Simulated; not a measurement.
Na$_{2}$Te: what symmetry allows forces and stress to be

```
CELL_PARAMETERS angstrom
0.43884 3.52655 3.52655
3.96539 0.00000 3.96539
3.96539 3.96539 0.00000
ATOMIC_POSITIONS crystal
Na 0.26740 0.24420 0.24420
Na 0.73260 0.75580 0.75580
Te 0.00000 0.00000 0.00000
```

Level of theory: DFT PBE, scalar-relativistic, plane waves, PAW.

Cutoff 420 eV; k points 6×6×6 on the computed 3-atom cell (Γ-centred); Gaussian smearing, width 0.02 eV; no spin polarisation.

This distorted cell has space group R-3m, with 12 operations.

Q: Without a calculation: in which directions can each atom feel a force?

A: A force must be left unchanged by every operation that keeps its atom in place, so it lies in the space that those operations leave fixed. Atoms that the group maps onto each other feel forces of one size.
```json
{"atom": "Na1", "site symmetry": "3m", "operations at the site": "6", "equivalent to atom": "1", "allowed force (Cartesian)": "along (0.58, -0.58, -0.58)"}
{"atom": "Na2", "site symmetry": "3m", "operations at the site": "6", "equivalent to atom": "1", "allowed force (Cartesian)": "along (0.58, -0.58, -0.58)"}
{"atom": "Te3", "site symmetry": "-3m", "operations at the site": "12", "equivalent to atom": "3", "allowed force (Cartesian)": "none"}
```

That leaves 1 independent force component of 9. A relaxation in this cell that keeps the symmetry moves the atoms in these directions alone.

Q: And the stress tensor?

A: It must be invariant under the point group, which leaves 2 independent components: xx = yy, xx = zz, yy = zz, xz = xy. Further linear relations between components hold in this frame.

Q: Do the computed values obey this?

A: Yes. Forces (eV/Å):
```
Na1  0.410 -0.410 -0.410
Na2 -0.410  0.410  0.410
Te3  0.000  0.000  0.000
```

Stress (GPa, compression positive, xx yy zz yz xz xy): 0.53 0.53 0.53 2.57 -2.57 -2.57. The program imposes the same operations on density, forces and stress, so this confirms the analysis and is no independent test of the calculation.

Run time: the PBE single point behind this (3 atoms in its input) took 0.97 s (wall time) on one thread (processor not recorded). The program was a development build.
